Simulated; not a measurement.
# CuRhO2: the band gap up the ladder of functionals

One table from this session's results is given with a row withheld; the runs are named, their logs left out.

Program: an electronic-structure code. PAW datasets, plane waves. Computed at 0 K without zero-point motion; spin polarisation is off.

## The structure to begin with

The cell was relaxed beforehand with r2SCAN.

The symmetry is R-3m (No. 166, trigonal); a = 3.085 Å, c = 17.023 Å in the conventional setting, 11.70 Å³ an atom. Near Cu stand 2 O at 1.83 Å; near Rh stand 6 O at 2.05 Å; near O stand 1 Cu at 1.83 Å and 3 Rh at 2.05 Å.

Structure file:

Space group R-3m:H (No. 166). a = 3.085 Å, b = 3.085 Å, c = 17.023 Å, α = 90.00°, β = 90.00°, γ = 120.00°
```
atom  site  symmetry       x       y       z
  Cu    3a       -3m  0.0000  0.0000  0.0000
  Rh    3b       -3m  0.3333  0.6667  0.1667
   O    6c        3m  0.6667  0.3333  0.2261
```

The first run:

input.yaml

```yaml
crystal:
  lattice:
    - [1.5427499601, 0.8907071047, 5.6743019166]
    - [-1.5427499601, 0.8907071047, 5.6743019166]
    - [0.0, -1.7814142095, 5.6743019166]
  atoms:
    - { symbol: Cu, position: [0.0, 0.0, 0.0] }
    - { symbol: Rh, position: [0.5, 0.5, 0.5] }
    - { symbol: O, position: [0.8927611233, 0.8927611233, 0.8927611233] }
    - { symbol: O, position: [0.1072388767, 0.1072388767, 0.1072388767] }
kpoints:
  mp_grid: { grid: [10, 10, 10] }
  band_path:
    path:
      - [[0.0, 0.0, 0.0], [0.5, 0.5, 0.5], [0.8169065059258, 0.1830934940742, 0.5]]
      - [[0.5, -0.1830934940742, 0.1830934940742], [0.5, -3.705757791008e-17, 3.362141501133e-17], [0.0, 0.0, 0.0], [0.3415467470371, -0.3415467470371, 3.147714057561e-17]]
      - [[0.6584532529629, -3.436162898742e-18, 0.3415467470371], [0.5, -7.411515582015e-17, 0.5], [0.0, 0.0, 0.0]]
    npoints: 10
hamiltonian:
  xc: pbe
scf:
  occupations: { method: fermi_dirac, width: 0.02 }
  n_extra_bands: 5
output:
  forces: true
  stress: true
  eigenvalues: true
```

The run is started by

```bash
> dft run input.yaml --threads 2 --pin off --max-ram 29491MiB --backend cpu --events-out ev --progress --plain --runs-dir out
```

Steps of the session up to this table: Band structure with PBE; r2SCAN; Single point with HSE06; PBE+SOC at the same geometry; Single point with PBE0; LDA at the same geometry; Single point with DDH-PBE0; Single point with HSE06+SOC; Single point with r2SCANh; Single point with r2SCAN0.

One table of the session follows, with a row left open; its other results are not shown here.

```
    level  gap (eV)
      PBE      0.73
   r2SCAN         ?
    HSE06      2.25
  PBE+SOC      0.70
     PBE0      3.00
      LDA      0.63
 DDH-PBE0      1.45
HSE06+SOC      2.27
  r2SCANh      1.86
  r2SCAN0      3.22
```

Q: Estimate the row for r2SCAN from the others.

Worked estimate for «gap (eV)». Against the share of exact exchange, r2SCANh (0.1, 1.86), r2SCAN0 (0.25, 3.22) give a slope of 9.07 per unit share; at 0 the line stands at 0.95.

**Answer.** gap (eV): 0.99. In «gap (eV)» the line misses by -0.04.

Meshes: PBE 10×10×10, r2SCAN 10×10×10, HSE06 6×6×6, PBE+SOC 10×10×10, PBE0 6×6×6, LDA 10×10×10, DDH-PBE0 6×6×6, HSE06+SOC 6×6×6, r2SCANh 6×6×6, r2SCAN0 6×6×6

PBE reaches 32 % of the HSE06 value, and r2SCAN 44 %. PBE0 lies 0.74 eV above HSE06, which differs from it by screening the long-range exchange.

Caveats from the session: Warnings in the runs' records: stress scf threshold loose, stress exchange threshold loose.

Run times: 10 timed runs behind this (inputs of 4 atoms) needed 3.7 s to 3.6 min of wall time each (median 56 s), on 2 threads of AMD EPYC 7R13 (Zen 3), plus one NVIDIA H100 GPU for 7 of the runs. For example: LDA single point, 3.7 s on 2 threads; PBE band structure, 4.1 s on 2 threads; r2SCAN single point, 9.8 s on 2 threads; PBE0 single point, 57 s on one NVIDIA H100 GPU, with 2 threads; r2SCANh single point, 80 s on one NVIDIA H100 GPU, with 2 threads; r2SCAN0 single point, 2.2 min on one NVIDIA H100 GPU, with 2 threads. This isn't a like-for-like benchmark. The hosts were shared, so the times are rough. The program was a development build.
